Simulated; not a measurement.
# SrHfN₂ under several functionals and dispersion corrections (calculated)

Starting cell:

```
Hf N Sr
1.0
     1.67881    0.96926    5.91887
    -1.67881    0.96926    5.91887
     0.00000   -1.93852    5.91887
Hf N Sr
1 2 1
Direct
  0.50000 0.50000 0.50000
  0.23301 0.23301 0.23301
  0.76699 0.76699 0.76699
  0.00000 0.00000 0.00000
```

Plane waves and PAW, scalar-relativistic (no spin–orbit coupling), 8×8×8 k-mesh. No spin polarisation. In the setting of the table the starting cell (space group R-3m) has 6.228 × 6.228 × 6.228 Å, angles 31.3 / 31.3 / 31.3°. Each functional was followed to zero pressure with shape and atoms relaxed, then fitted over four more volumes within ±4 % of it.

Q: What cell, stiffness and gap does each give?

A: 
```json
{"functional": "r2SCAN + D3(BJ)-ATM", "V0 (Å³/atom)": "14.17", "cell": "6.197 × 6.197 × 6.197 Å, angles 31.2 / 31.2 / 31.2°", "B0 (GPa)": "171", "B′ from the pressures": "4.3", "gap on the mesh": "0.62 eV", "cutoff (eV)": "500"}
{"functional": "r2SCAN + rVV10", "V0 (Å³/atom)": "14.15", "cell": "6.195 × 6.195 × 6.195 Å, angles 31.2 / 31.2 / 31.2°", "B0 (GPa)": "171", "B′ from the pressures": "4.2", "gap on the mesh": "0.59 eV", "cutoff (eV)": "500"}
{"functional": "PBE + D3(BJ)", "V0 (Å³/atom)": "14.13", "cell": "6.184 × 6.184 × 6.184 Å, angles 31.3 / 31.3 / 31.3°", "B0 (GPa)": "163", "B′ from the pressures": "4.3", "gap on the mesh": "0.28 eV", "cutoff (eV)": "420"}
{"functional": "revPBE + D4", "V0 (Å³/atom)": "14.18", "cell": "6.195 × 6.195 × 6.195 Å, angles 31.2 / 31.2 / 31.2°", "B0 (GPa)": "156", "B′ from the pressures": "4.3", "gap on the mesh": "0.32 eV", "cutoff (eV)": "420"}
{"functional": "RPBE", "V0 (Å³/atom)": "14.79", "cell": "6.275 × 6.275 × 6.275 Å, angles 31.3 / 31.3 / 31.3°", "B0 (GPa)": "145", "B′ from the pressures": "4.3", "gap on the mesh": "0.42 eV", "cutoff (eV)": "420"}
```

The volumes span 4.7 %, from PBE + D3(BJ) to RPBE. The stiffness doesn't follow the volume steadily: stiffest r2SCAN + D3(BJ)-ATM (171 GPa at 14.17 Å³/atom) and r2SCAN + rVV10 (171 GPa at 14.15 Å³/atom), softest RPBE (145 GPa at 14.79 Å³/atom), yet r2SCAN + rVV10 is stiffer than PBE + D3(BJ) in a larger cell (171 against 163 GPa).

Caveats: gaps at these levels are rough, and mostly too small; the structure was taken from the Materials Project database, whose cells are computed, and wasn't matched to a measured crystal.

Points behind the fit for r2SCAN + D3(BJ)-ATM:

```csv
V (Å³/atom),E − Emin (meV/atom),P (GPa)
13.602,12.97,7.60
13.885,3.13,3.60
14.169,0.00,-0.01
14.452,2.92,-3.24
14.735,11.28,-6.16
```

The four dispersion-corrected treatments nearly agree on the volume, while RPBE alone gives a clearly larger and softer cell. The absence of a dispersion term probably contributes, alongside RPBE's weaker binding through exchange. This needn't imply van der Waals layers: formally Sr²⁺, Hf⁴⁺ and N³⁻ alternate along the stacking axis, so ionic attraction and covalent Hf–N bonding should supply most of the cohesion.

Among the three GGA-based rows, the bulk modulus falls and the gap widens as the cell grows. Both r2SCAN rows lie above them in stiffness and gap, although their volumes are close to those of PBE + D3(BJ) and revPBE + D4, so volume alone can't explain the difference. For a d⁰ nitride the gap is expected to separate mainly N 2p valence states from Hf 5d conduction states, and r2SCAN's orbital dependence probably widens that separation. All five rows support a semiconducting ground state, but not whether its gap is direct or indirect.

Run times: 30 of the runs behind this (inputs of 4 atoms) took 3.9 to 27 s of wall time each (median 9.9 s), on 4 threads of Arm Neoverse V1. Launch command: `dft run input.yaml --threads 4 --pin off --max-ram 8192MiB --backend cpu --events-out ev --progress --plain --runs-dir out`. The hosts were shared with other jobs. The program was a development build.
